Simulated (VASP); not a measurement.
LaSe:

```xyz
2
Lattice="0.0000 3.0240 3.0240 3.0240 0.0000 3.0240 3.0240 3.0240 0.0000" Properties=species:S:1:pos:R:3 pbc="T T T"
La    0.0000    0.0000    0.0000
Se    3.0240    3.0240    3.0240
```

Base run:

```yaml
Program: VASP 6.6.1
Functional: PBE
Potentials_or_basis: VASP PAW PBE potentials, release 64 (La, Se)
Cutoff: 520 eV
k_mesh: 9 × 9 × 9
Occupations: fermi-dirac, width 0.01 eV
Spin: no spin polarisation
```

Its results: band gap on the k mesh none (metal or under the smearing width); pressure 2.0 GPa.

**Question.** The run is repeated on the same cell with these changes: functional from PBE to PBEsol; further incar settings from ALGO = Normal; EDIFF = 1e-08; NBANDS = 16 to ALGO = Normal; EDIFF = 1e-06; NBANDS = 16. What comes out?

**Answer.** Band gap on the k mesh none (metal or under the smearing width); pressure -1.1 GPa.

Caveats: the PAW data sets were made with another functional, which shifts forces and pressure a little (some runs).

Time and hardware: of two timed runs behind this (inputs of 2 atoms), the shorter took 34 s of wall time and the longer 41 s, on one MPI rank of Intel Xeon Platinum 8259CL (Skylake/Cascade Lake). Among them: PBEsol single point, 34 s. The hosts were shared with other jobs, which can slow a run.
